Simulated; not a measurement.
## PIr$_{2}$: course of a relaxation

All numbers below come from DFT PBE, scalar-relativistic, plane waves, PAW. (420 eV cutoff, 14×14×14 k-mesh, Gaussian smearing of 0.10 eV, no spin polarisation)

What was changed: relaxed at 1 GPa.

A cell with an odd number of electrons and no spin polarisation is a metal by construction and may be lower with spin. Spin–orbit coupling is left out, which can shift energies with elements as heavy as these.

Command:

```bash
dft run input.yaml --threads 1 --pin off --max-ram 1331MiB --backend cpu --events-out ev --progress --plain --runs-dir out
```

Input:

```yaml
crystal:
  lattice:
    - [0.0, 2.783844378, 2.783844378]
    - [2.783844378, 0.0, 2.783844378]
    - [2.783844378, 2.783844378, 0.0]
  atoms:
    - { symbol: P, position: [0.0, 0.0, 0.0] }
    - { symbol: Ir, position: [0.25, 0.25, 0.25] }
    - { symbol: Ir, position: [0.75, 0.75, 0.75] }
basis:
  ecutwfc: 420
kpoints:
  mp_grid: { grid: [14, 14, 14] }
hamiltonian:
  xc: pbe
scf:
  occupations: { method: gaussian, width: 0.1 }
output:
  forces: true
  stress: true
  eigenvalues: true
relax:
  adjacent_minimum: "off"
  f_tol: 0.008
  max_steps: 50
  cell: { stress_tol: 0.08, p_target: 1.0 }
```

F is the free energy. Steps run on the plane waves of an earlier cell, but the last one, and at times one on the way, on a freshly chosen basis, so a repeated geometry can differ a little in energy. The relaxation lowers the enthalpy F + PV at the target pressure, so F itself can rise.

Steps:

```json
{"step": "1", "F − F(1) (eV)": "0.0000", "largest force component (eV/Å)": "0.000", "V (Å³/atom)": "14.383", "P (GPa)": "2.78"}
{"step": "2", "F − F(1) (eV)": "-0.0034", "largest force component (eV/Å)": "0.000", "V (Å³/atom)": "14.506", "P (GPa)": "0.36"}
{"step": "3", "F − F(1) (eV)": "-0.0031", "largest force component (eV/Å)": "0.000", "V (Å³/atom)": "14.473", "P (GPa)": "0.99"}
{"step": "4", "F − F(1) (eV)": "-0.0032", "largest force component (eV/Å)": "0.000", "V (Å³/atom)": "14.473", "P (GPa)": "0.99"}
```

Relaxed structure:

```xyz
3
Lattice="0.0000 2.7897 2.7897 2.7897 0.0000 2.7897 2.7897 2.7897 0.0000" Properties=species:S:1:pos:R:3 pbc="T T T"
P     0.0000    0.0000    0.0000
Ir    1.3948    1.3948    1.3948
Ir    4.1845    4.1845    4.1845
```

Symmetry: Fm-3m, No. 225, cubic system. The conventional cell has a = 5.579 Å, b = 5.579 Å, c = 5.579 Å, α = 90.00°, β = 90.00°, γ = 90.00°. P (site symmetry m-3m) is surrounded by 8 Ir at 2.42 Å. Around Ir (site symmetry -43m) lie 4 P at 2.42 Å.

The run converged. The run took roughly 25 core-seconds.